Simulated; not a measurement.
SrLa2S4 — field gradients at the nuclei

The cell is a computed structure from the Materials Project (it need not be an observed phase).

```
CELL_PARAMETERS angstrom
-4.41155 4.41155 4.39282
4.41155 -4.41155 4.39282
4.41155 4.41155 -4.39282
ATOMIC_POSITIONS crystal
Sr 0.50000 0.50000 0.00000
Sr 0.25000 0.75000 0.50000
La 0.00444 0.62500 0.87944
La 0.87500 0.99556 0.62056
La 0.74556 0.12500 0.12056
La 0.37500 0.25444 0.37944
S 0.11788 0.36696 0.10030
S 0.76758 0.51666 0.39970
S 0.63304 0.73334 0.75092
S 0.48334 0.88304 0.25092
S 0.26666 0.01758 0.89970
S 0.98242 0.88212 0.24908
S 0.63212 0.23242 0.74908
S 0.11696 0.36788 0.60030
```

Atoms are numbered from 1 in the order listed; like atoms form one site, named after its first atom.

All values are calculated (DFT, PBE, plane waves and PAW, scalar-relativistic, 420 eV cutoff, Γ-centred 5×5×5 k-points, Fermi–Dirac smearing 0.02 eV), not measured.

V_zz is the principal component of the electric field gradient with the largest magnitude, η = (V_xx − V_yy)/V_zz and C_Q = eQV_zz/h. Directions are in the Cartesian axes of the cell vectors above, for the atom listed; none is given where the gradient is under 0.02 or η is above 0.95.

| site | first atom | first shell | V_zz (10²¹ V/m²) | η | direction of V_zz (x, y, z) |
| --- | --- | --- | --- | --- | --- |
| Sr | 1 | 8 S at 2.99–3.18 Å | 2.50 | 0.00 | 0.00 0.00 1.00 |
| La | 3 | 8 S at 2.91–3.15 Å | 7.44 | 0.57 | 0.00 1.00 0.00 |
| S | 7 | 4 La at 2.91–3.15 Å, 2 Sr at 2.99–3.18 Å | -1.66 | 0.73 | -0.32 0.70 0.64 |

An axis of threefold or higher order runs through Sr, so V_zz lies along it and η is zero.

Without spin–orbit coupling (the program notes it for La and Sr) the gradients can shift by some per cent, and by up to a factor of two, as the program warns.

Timing: the run behind this (14 atoms in its input) took 99 s of wall time on one thread of Arm Neoverse V1. The command was `dft run input.yaml --threads 1 --pin off --max-ram 2560MiB --backend cpu --events-out ev --progress --plain --runs-dir out`. The host was shared, and the program was a development build.
